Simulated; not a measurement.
System: ErNi5 (parent space group No. 191, strained and rattled), 6 atoms in the cell.

Method: PBE, all-electron LAPW, scalar-relativistic with a first-order correction to Dirac's equation for the inner shells, point nucleus.

k-mesh 3×3×3 Γ-centred; Fermi–Dirac smearing of 0.15 eV; no spin polarisation; no spin–orbit coupling.

```
CELL_PARAMETERS angstrom
0.02361 -0.00117 3.90225
4.94166 -0.02130 0.02892
-2.48928 4.12367 -0.01570
ATOMIC_POSITIONS crystal
Ni 0.23725 0.41513 0.33995
Ni 0.25316 0.73222 0.98620
Er 0.24473 0.07478 0.68305
Ni 0.76542 0.57292 0.65513
Ni 0.74125 0.59707 0.18069
Ni 0.74325 0.08524 0.16967
```

(1) Is the cell under compression or tension, and by how much?

(2) Which atom feels the largest force? Give all forces.

## Answers

(1) The pressure is 5.76 GPa, so at these settings the cell is compressed and would expand.

(2) Ni4, 1.515 eV/Å.

| atom | Fx (eV/Å) | Fy (eV/Å) | Fz (eV/Å) |
| --- | --- | --- | --- |
| Ni1 | -0.042 | -0.159 | 0.881 |
| Ni2 | 0.111 | 0.395 | -0.139 |
| Er3 | 0.445 | -0.527 | 0.042 |
| Ni4 | -0.020 | 1.068 | -1.075 |
| Ni5 | -0.129 | -0.433 | 0.214 |
| Ni6 | -0.365 | -0.345 | 0.076 |

The k-mesh is coarse, so these values belong to this mesh and can lie far from the converged ones. The open f shell is treated without spin here, so this is a model state and not the ground state.
